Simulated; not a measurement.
# HfPbO3 (Pm-3m): notebook

The runs below take HfPbO3 through relaxation of cell and atoms, single point, with BLYP+D3(BJ), BLYP+D4, PBE.

All numbers are computed with an electronic-structure code; they aren't measurements. Logs are shortened: lines on timing, memory, paths and dates and some standing lists are left out, and cuts for length are marked.

**1. The structure**

Symmetry: Pm-3m, No. 221, cubic system. The conventional cell has a = 4.155 Å, b = 4.155 Å, c = 4.155 Å, α = 90.00°, β = 90.00°, γ = 90.00°. Around Pb (site symmetry m-3m) lie 12 O at 2.94 Å. Hf (site symmetry m-3m) has 6 O at 2.08 Å as nearest neighbours. O (site symmetry 4/mmm) has 2 Hf at 2.08 Å as nearest neighbours.

The cell comes from a database or a generator and needn't be the stable form of this composition.

**2. Relaxation of cell and atoms, BLYP+D3(BJ)**

Input file input.yaml:

```yaml
crystal:
  lattice:
    - [4.155481, 0.0, 0.0]
    - [0.0, 4.155481, 0.0]
    - [0.0, 0.0, 4.155481]
  atoms:
    - { symbol: Pb, position: [0.0, 0.0, 0.0] }
    - { symbol: Hf, position: [0.5, 0.5, 0.5] }
    - { symbol: O, position: [0.5, 0.5, 0.0] }
    - { symbol: O, position: [0.5, 0.0, 0.5] }
    - { symbol: O, position: [0.0, 0.5, 0.5] }
hamiltonian:
  xc: blyp
  pseudopotentials: { kind: paw }
  dispersion: d3bj
kpoints:
  mp_grid: { grid: [7, 7, 7] }
scf:
  occupations: { method: fermi_dirac, width: 0.05 }
output:
  forces: true
  stress: true
  eigenvalues: true
relax:
  f_tol: 0.01
  max_steps: 40
  cell: { stress_tol: 0.05 }
```

Potentials or basis: built-in PAW.

Command:

```sh
dft run input.yaml --threads 2 --pin off --max-ram 5632MiB --backend cpu --events-out ev --progress --plain --runs-dir out
```

Standard output:

```text
Warning: RAYON_NUM_THREADS=2 ignored (pool sized by the plan → 2); use --threads N
Engine: dft, aarch64-unknown-linux-gnu
Pseudopotentials: kind: paw
Pseudopotential: Pb, paw, valence charge 14, recommended cutoff 420 eV (normal), Pb.paw
Pseudopotential: Hf, paw, valence charge 26, recommended cutoff 420 eV (normal), Hf.paw
Pseudopotential: O, paw, valence charge 6, recommended cutoff 420 eV (normal), O.paw
Functional definition: BLYP
  parameter beta = 0.0042
  parameter a = 0.04918
  parameter b = 0.132
  parameter c = 0.2533
  parameter d = 0.349
  exchange = b88_x(beta = beta)
  correlation = lyp_c(a = a, b = b, c = c, d = d)
Crystal: 5 atoms, lattice volume = 71.757 Å³
Basis set: ecut = 420 eV, 1365 PW (Γ), exchange–correlation on 60×60×60 points (8 copies of the dense FFT grid, shifted against one another)
Bands: 35, of which v1, the nominal top of the filled ones, is band 29 counted from 1 (28 counted from 0)
Symmetry: 48 space group operations
Space group: Pm-3m (ITA 221), of the structure as read, at distance tolerance 4.2e-5 Å
k-points: 20 of 343
Non-local potential: Pb, projectors of the file, l = 0: 2, l = 1: 2, l = 2: 2, l = 3: 2
Non-local potential: Hf, projectors of the file, l = 0: 3, l = 1: 2, l = 2: 2, l = 3: 3
Non-local potential: O, projectors of the file, l = 0: 2, l = 1: 2, l = 2: 1
PAW form: soft (Blöchl's): semilocal exchange-correlation on the pseudo side does not see the compensation charge
PAW frozen core: Pb, regenerated for the run's functional, and the local potential with it (the file was generated under x = pbe(κ = 0.804, μ = 0.2195149727645171), c = pbe(β = 0.06672455060314922))
PAW frozen core: Hf, regenerated for the run's functional, and the local potential with it (the file was generated under x = pbe(κ = 0.804, μ = 0.2195149727645171), c = pbe(β = 0.06672455060314922))
PAW frozen core: O, regenerated for the run's functional, and the local potential with it (the file was generated under x = pbe(κ = 0.804, μ = 0.2195149727645171), c = pbe(β = 0.06672455060314922))
PAW one-centre angular grid: Pb, 590 points (default); XC on 64 Gauss nodes
PAW one-centre angular grid: Hf, 590 points (default); XC on 64 Gauss nodes
PAW one-centre angular grid: O, 110 points (default); XC on 64 Gauss nodes
Initial density: superposition of atomic densities (neutral atoms: chi_scale 0, normalization atom), corrected by the library's trained network
Initial wavefunctions: pseudopotential atomic-orbital guess
Functional: x = b88, c = lyp
SCF iter   1: F=—  HF=-29395.997603 eV  |F-HF|=—  |Δ(HF+E_count)|=         —  Δρ=1.96e-2  dr2=2.22e-1  ethr=1.77e-3  ⟨swp⟩=6.4  Hψ=2679  notcnv=0
preconditioner: auto → Resta (q_TF=auto, 2.633 Å⁻¹)  ε∞=5.0  [insulator: Δε(μ)=3.064 eV  Ē_g=16.475 eV  σ=0.050 eV  W_gap=1.00  n_scr=26 (ndim 8)  ℏωp=32.8 eV  f_vac=0.007  D(μ)=0.00/eV (n_scr^D=0)  ε∞_Penn≈5.0]
SCF iter   2: F=—  HF=-29395.949392 eV  |F-HF|=—  |Δ(HF+E_count)|=   4.82e-2  Δρ=5.34e-3  dr2=2.37e-2  ethr=3.83e-4  ⟨swp⟩=2.2  Hψ=1056  notcnv=0  defer=32
SCF iter   3: F=—  HF=-29395.944408 eV  |F-HF|=—  |Δ(HF+E_count)|=   4.98e-3  Δρ=1.23e-3  dr2=1.87e-3  ethr=4.09e-5  ⟨swp⟩=2.0  Hψ=921  notcnv=0  defer=32
[... 21 lines left out ...]
SCF converged after 7 iterations
Free energy (F): -29395.943756 eV
Harris-Foulkes:  -29395.943756 eV  (|F-HF|=0.00e0)
Internal energy: -29395.943756 eV  (E = F + TS)
E sigma→0 (E₀):  -29395.943756 eV
Fermi energy:    12.957043 eV
--- Per-component energies (eV) ---
  E_band       = -58.738976
  E_kinetic    = 1233.106546
  E_local      = -8254.285066  (includes V_loc(G=0)·N_el)
  E_nonlocal   = -749.913548
  E_hartree    = 3695.605098
  E_xc         = -736.748553
  E_vxc        = -671.809949  (∫ρ·V_xc dr)
  E_paw        = -17869.602845  (= ΣΔE_a)
  E_vpaw       = 992.945064  (= ΣTr[D̂ρ^β])
  E_aug_tail   = 0.007734  (compensation charges beyond the density's cutoff)
  E_ewald      = -6711.379639
  E_disp       = -2.709004  (pairwise vdW)
  E_core_change = -0.024480  (= ΣΔE_core)
  E_smearing   = -0.000000  (= −TS)
  E_closure    = 0.000000  (closes the sum)
  Σ components = -29395.943756   (vs F -29395.943756, Δ=0.00e0)
--- Forces (eV/Å), atoms counted from 1 ---
  atom   1  Pb     0.00000000     0.00000000    -0.00000000
  atom   2  Hf    -0.00000000     0.00000000     0.00000000
  atom   3  O      0.00000000     0.00000000    -0.00000000
  atom   4  O     -0.00000000    -0.00000000    -0.00000000
  atom   5  O     -0.00000000    -0.00000000     0.00000000
  max |Σ_I F_I| component: 1.11e-27 eV/Å
--- Stress (GPa, compression-positive) ---
        0.008653       0.000000       0.000000
        0.000000       0.008653       0.000000
        0.000000       0.000000       0.008653
  P = ⅓ Tr σ = 0.0087 GPa (0.087 kbar)
--- Band table (eV; the first three rows and the last of 20) ---
  k-point 0: bands = ["-48.3621", "-17.1400", "-17.1400", "-17.1400", "-5.3769", "-4.7645", "-4.7645", "-4.2032", "-4.2032", "-4.2032", "-4.0109", "-4.0109", "1.8347", "1.8347", "1.8347", "1.8722", "1.8722", "1.8722", "1.8727", "5.2727", "8.9725", "8.9725", "8.9725", "10.6527", "10.6527", "10.6527", "11.1825", "11.1825", "11.1825", "15.8883", "15.8883", "15.8883", "17.9565", "17.9565", "17.9565"]
  k-point 1: bands = ["-48.3620", "-17.1654", "-17.1393", "-17.1393", "-5.2920", "-4.7336", "-4.6936", "-4.2069", "-4.2069", "-4.2029", "-4.0435", "-3.9902", "1.8357", "1.8357", "1.8464", "1.8720", "1.8727", "1.8738", "1.8738", "5.1092", "9.0101", "9.0101", "9.0503", "10.5118", "10.5118", "10.6101", "10.7408", "11.1403", "11.1403", "15.8978", "16.2477", "16.2477", "17.0059", "17.8886", "17.8886"]
  k-point 2: bands = ["-48.3618", "-17.2214", "-17.1376", "-17.1376", "-5.1359", "-4.6506", "-4.5155", "-4.2152", "-4.2152", "-4.2022", "-4.1306", "-3.9102", "1.8378", "1.8378", "1.8716", "1.8726", "1.8779", "1.8779", "1.8788", "4.7992", "8.4884", "9.0927", "9.0927", "10.1890", "10.1890", "10.5187", "10.7274", "11.1288", "11.1288", "15.4746", "15.9195", "16.7685", "16.7685", "18.0254", "18.0254"]
  k-point 19: bands = ["-48.3606", "-17.2562", "-17.2561", "-17.2561", "-4.5223", "-4.5035", "-4.5035", "-4.1786", "-4.1786", "-3.5990", "-3.5739", "-3.5739", "1.8670", "1.8881", "1.8881", "1.8884", "1.9527", "1.9557", "1.9557", "5.1972", "7.3019", "7.3019", "7.4036", "7.7575", "7.9156", "7.9156", "11.4765", "11.4765", "11.5004", "16.7746", "17.1929", "17.1929", "19.2889", "19.3235", "19.3235"]
--- Relaxed structure (1 steps of the walk, 1 accepted, 1 SCFs on fresh bases) ---
  F+E_penalty+E_count = -29395.94375592 eV   max|allowed force component| = 6.201e-28 eV/Å   (the final SCF, on the basis selected at the relaxed cell)
  cell:  # Å, volume = 71.7569 Å³
    - [4.155481, 0.0, 0.0]
    - [0.0, 4.155481, 0.0]
    - [0.0, 0.0, 4.155481]
  atoms:
    - { symbol: Pb, position: [0.0, 0.0, 0.0] }
    - { symbol: Hf, position: [0.5000000000000001, 0.5000000000000001, 0.5000000000000001] }
    - { symbol: O, position: [0.5000000000000001, 0.5000000000000001, 0.0] }
    - { symbol: O, position: [0.5000000000000001, 0.0, 0.5000000000000001] }
    - { symbol: O, position: [0.0, 0.5000000000000001, 0.5000000000000001] }
```

It took 4.6 s on 2 threads of Arm Neoverse V1, shared host; peak memory 0.4 GiB.

Results:

* Free energy: -29395.9438 eV
* Energy gained by relaxing: 0.0 meV/atom
* Ionic steps: 2
* Pressure after relaxing: 0.0 GPa
* Band gap on the k mesh: 2.79 eV, indirect (least direct gap 2.93 eV)

Final structure:
```
Pb Hf O
1.0
     4.15548    0.00000    0.00000
     0.00000    4.15548    0.00000
     0.00000    0.00000    4.15548
Pb Hf O
1 1 3
Cartesian
  0.0000 0.0000 0.0000
  2.0777 2.0777 2.0777
  2.0777 2.0777 0.0000
  2.0777 0.0000 2.0777
  0.0000 2.0777 2.0777
```

Levels at points of the mesh, in eV from the valence-band top:
| k point | band 25 | band 26 | band 27 | band 28 | band 29 | band 30 | band 31 | band 32 | band 33 | band 34 |
| --- | --- | --- | --- | --- | --- | --- | --- | --- | --- | --- |
| (0.00, 0.00, 0.00) | -0.85 | -0.85 | -0.32 | -0.32 | -0.32 | 4.39 | 4.39 | 4.39 | 6.46 | 6.46 |

Caveat: odd divisions of the mesh miss points on the zone boundary, where band edges often lie, so the gap on the mesh can be too wide; the plane-wave basis is chosen anew once the cell has moved, so the energies of steps on either side of that aren't comparable; the pressure holds a Pulay correction of +0.6 GPa for the finite cutoff; spin-orbit coupling is left out, which as a rule narrows the gap of such compounds by several tenths of an eV; the PAW data sets come from PBE, with cores solved anew for the run's functional, which leaves a small shift of forces and pressure.

**3. Relaxation of cell and atoms, BLYP+D4**

input.yaml: that of step 2 with these lines changed.

```diff
@@ -14,3 +14,3 @@
   pseudopotentials: { kind: paw }
-  dispersion: d3bj
+  dispersion: d4
 kpoints:
@@ -23,2 +23,6 @@
   eigenvalues: true
+  write_density: true
+  write_potential: true
+  elf: true
+  volumetric_format: npy
 relax:
```

Potentials or basis: built-in PAW.

Command:

```sh
dft run input.yaml --threads 2 --pin off --max-ram 5632MiB --backend cpu --events-out ev --progress --plain --runs-dir out
```

It took 26 s on 2 threads of Arm Neoverse V1, shared host; peak memory 0.41 GiB.

The run converged. Its results:

```
Free energy                            : -29395.5055 eV
Relaxed volume                         : 15.00 Å³/atom
Relaxed cell                           : a = 4.217 Å, b = 4.217 Å, c = 4.217 Å, α = 90.00°, β = 90.00°, γ = 90.00°
Space group after relaxing (to 0.05 Å) : Pm-3m (No. 221)
Energy gained by relaxing              : 9.3 meV/atom
Ionic steps                            : 8
Pressure after relaxing                : 0.0 GPa
Band gap on the k mesh                 : 2.62 eV, indirect (least direct gap 2.86 eV)
```

Step by step:
```csv
step,energy change (eV),largest force (eV/Å),volume (Å³)
1,0.0000,0.0000,71.76
2,-0.0001,0.0000,72.65
3,0.0002,0.0000,72.75
4,-0.0311,0.0000,74.93
5,-0.0310,0.0000,74.94
6,-0.0467,0.0000,74.94
7,-0.0466,0.0000,74.98
8,-0.0466,0.0000,74.98
```

Final structure:
```
Pb Hf O
1.0
     4.21676    0.00000    0.00000
     0.00000    4.21676    0.00000
     0.00000    0.00000    4.21676
Pb Hf O
1 1 3
Cartesian
  0.0000 0.0000 0.0000
  2.1084 2.1084 2.1084
  2.1084 2.1084 0.0000
  2.1084 0.0000 2.1084
  0.0000 2.1084 2.1084
```

Levels at points of the mesh, in eV from the valence-band top:
```
           k point  band 25  band 26  band 27  band 28  band 29  band 30  band 31  band 32  band 33  band 34
(0.00, 0.00, 0.00)    -0.80    -0.80    -0.39    -0.39    -0.39     4.24     4.24     4.24     6.11     6.11
```

Caveat: odd divisions of the mesh miss points on the zone boundary, where band edges often lie, so the gap on the mesh can be too wide; the plane-wave basis is chosen anew once the cell has moved, so the energies of steps on either side of that aren't comparable; the pressure holds a Pulay correction of +0.6 GPa for the finite cutoff; spin-orbit coupling is left out, which as a rule narrows the gap of such compounds by several tenths of an eV; the PAW data sets come from PBE, with cores solved anew for the run's functional, which leaves a small shift of forces and pressure.

**4. Single point, PBE**

input.yaml: that of step 3 with these lines changed.

```diff
@@ -12,5 +12,4 @@
 hamiltonian:
-  xc: blyp
+  xc: pbe
   pseudopotentials: { kind: paw }
-  dispersion: d4
 kpoints:
@@ -18,3 +17,3 @@
 scf:
-  occupations: { method: fermi_dirac, width: 0.05 }
+  occupations: { method: gaussian, width: 0.015 }
 output:
@@ -27,5 +26 @@
   volumetric_format: npy
-relax:
-  f_tol: 0.01
-  max_steps: 40
-  cell: { stress_tol: 0.05 }
```

Potentials or basis: built-in PAW.

Command:

```sh
dft run input.yaml --threads 2 --pin off --max-ram 5632MiB --backend cpu --events-out ev --progress --plain --runs-dir out
```

Standard output:

```text
Warning: RAYON_NUM_THREADS=2 ignored (pool sized by the plan → 2); use --threads N
[... 5 set-up lines as earlier in the session ...]
Functional definition: PBE
  parameter kappa = 0.804
  parameter beta = 0.06672455060314922
  exchange = pbe_x(kappa = kappa, mu = beta*pi^2/3)
  correlation = pbe_c(beta = beta)
Crystal: 5 atoms, lattice volume = 71.757 Å³
Basis set: ecut = 420 eV, 1365 PW (Γ), exchange–correlation on 60×60×60 points (8 copies of the dense FFT grid, shifted against one another)
Bands: 35, of which v1, the nominal top of the filled ones, is band 29 counted from 1 (28 counted from 0)
[... 2 set-up lines as earlier in the session ...]
k-points: 20 of 343
[... 32 lines left out ...]
  E_xc         = -742.947108
  E_vxc        = -681.701528  (∫ρ·V_xc dr)
  E_paw        = -17803.620924  (= ΣΔE_a)
  E_vpaw       = 988.184533  (= ΣTr[D̂ρ^β])
  E_aug_tail   = 0.007538  (compensation charges beyond the density's cutoff)
  E_ewald      = -6711.379639
  E_smearing   = -0.000000  (= −TS)
  E_closure    = -0.000000  (closes the sum)
  Σ components = -29335.020340   (vs F -29335.020340, Δ=0.00e0)
--- Forces (eV/Å), atoms counted from 1 ---
  atom   1  Pb    -0.00000000    -0.00000000     0.00000000
  atom   2  Hf    -0.00000000    -0.00000000     0.00000000
  atom   3  O     -0.00000000    -0.00000000    -0.00000000
  atom   4  O      0.00000000    -0.00000000     0.00000000
  atom   5  O      0.00000000    -0.00000000    -0.00000000
  max |Σ_I F_I| component: 1.66e-29 eV/Å
--- Stress (GPa, compression-positive) ---
        1.241229       0.000000       0.000000
        0.000000       1.241229       0.000000
        0.000000      -0.000000       1.241229
  P = ⅓ Tr σ = 1.2412 GPa (12.412 kbar)
--- Band table (eV; the first three rows and the last of 20) ---
  k-point 0: bands = ["-48.6212", "-17.4210", "-17.4210", "-17.4210", "-5.8175", "-5.1661", "-5.1661", "-4.5143", "-4.5143", "-4.5143", "-4.3559", "-4.3559", "1.5150", "1.5150", "1.5150", "1.5528", "1.5528", "1.5528", "1.5541", "5.0392", "8.5693", "8.5693", "8.5693", "10.2894", "10.2894", "10.2894", "10.8389", "10.8389", "10.8389", "15.4871", "15.4871", "15.4871", "17.6929", "17.6929", "17.6929"]
  k-point 1: bands = ["-48.6211", "-17.4473", "-17.4202", "-17.4202", "-5.7319", "-5.1372", "-5.0902", "-4.5180", "-4.5180", "-4.5139", "-4.3866", "-4.3389", "1.5160", "1.5160", "1.5265", "1.5526", "1.5540", "1.5545", "1.5545", "4.8664", "8.6078", "8.6078", "8.6550", "10.1440", "10.1440", "10.2429", "10.3932", "10.7947", "10.7947", "15.4974", "15.8560", "15.8560", "16.6665", "17.6266", "17.6266"]
  k-point 2: bands = ["-48.6209", "-17.5053", "-17.4185", "-17.4185", "-5.5749", "-5.0616", "-4.8929", "-4.5264", "-4.5264", "-4.5132", "-4.4661", "-4.2740", "1.5181", "1.5181", "1.5522", "1.5540", "1.5586", "1.5586", "1.5587", "4.5426", "8.1005", "8.6935", "8.6935", "9.8110", "9.8110", "10.1430", "10.3831", "10.7812", "10.7812", "15.0832", "15.5208", "16.4100", "16.4100", "17.7573", "17.7573"]
  k-point 19: bands = ["-48.6197", "-17.5414", "-17.5412", "-17.5412", "-4.8755", "-4.8537", "-4.8537", "-4.4904", "-4.4904", "-3.9822", "-3.9594", "-3.9594", "1.5483", "1.5690", "1.5690", "1.5692", "1.6329", "1.6360", "1.6360", "4.9648", "6.8722", "6.8722", "6.9897", "7.3755", "7.5415", "7.5415", "11.1288", "11.1288", "11.1544", "16.4319", "16.8679", "16.8679", "18.9592", "19.0030", "19.0030"]
```

rho_z.tsv:

```text
# z_ang	rho[e/angstrom^3]
# format = dft-planar-average/11
# lattice	4.155481000	0.000000000	0.000000000
# lattice	0.000000000	4.155481000	0.000000000
# lattice	0.000000000	0.000000000	4.155481000
# sites	5
# site	82	0.000000000	0.000000000	0.000000000
# site	72	2.077740500	2.077740500	2.077740500
# site	8	2.077740500	2.077740500	0.000000000
# site	8	2.077740500	0.000000000	2.077740500
# site	8	0.000000000	2.077740500	2.077740500
0.000000	1.045812e0
0.138516	9.885952e-1
0.277032	8.364080e-1
0.415548	6.401198e-1
0.554064	4.566221e-1
0.692580	3.183566e-1
[... 22 lines left out ...]
3.878449	8.364080e-1
4.016965	9.885952e-1
```

Run time: 2.5 s. Hardware: 2 threads of Arm Neoverse V1, shared host; peak memory 0.39 GiB.

Results:

* Free energy: -29335.0203 eV
* Pressure: 1.2 GPa
* Band gap on the k mesh: 2.70 eV, indirect (least direct gap 2.82 eV)

Caveat: odd divisions of the mesh miss points on the zone boundary, where band edges often lie, so the gap on the mesh can be too wide; the pressure holds a Pulay correction of +0.5 GPa for the finite cutoff; spin-orbit coupling is left out, which as a rule narrows the gap of such compounds by several tenths of an eV. Expect the measured gap to be larger: semilocal functionals such as PBE lack the derivative discontinuity.

**5. Summary**

| task | level | cell | smearing | gap on the mesh (eV) | pressure (GPa) | relaxed volume (Å³/atom) |
| --- | --- | --- | --- | --- | --- | --- |
| relaxation of cell and atoms | BLYP+D3(BJ) | relaxed | fermi-dirac 0.05 eV | 2.79 | 0.0 | 14.35 |
| relaxation of cell and atoms | BLYP+D4 | relaxed | fermi-dirac 0.05 eV | 2.62 | 0.0 | 15.00 |
| single point | PBE | as given | gaussian 0.015 eV | 2.70 | 1.2 | - |

Alike in all rows: potentials or basis built-in PAW; no spin polarisation; k mesh 7 × 7 × 7; cutoff (eV) 420.

Caveats: odd divisions of the mesh miss points on the zone boundary, where band edges often lie, so the gap on the mesh can be too wide; spin-orbit coupling is left out, which as a rule narrows the gap of such compounds by several tenths of an eV; the plane-wave basis is chosen anew once the cell has moved, so the energies of steps on either side of that aren't comparable (some runs); the PAW data sets come from PBE, with cores solved anew for the run's functional, which leaves a small shift of forces and pressure (some runs).

Absolute energies hang on the potentials; compare differences alone.
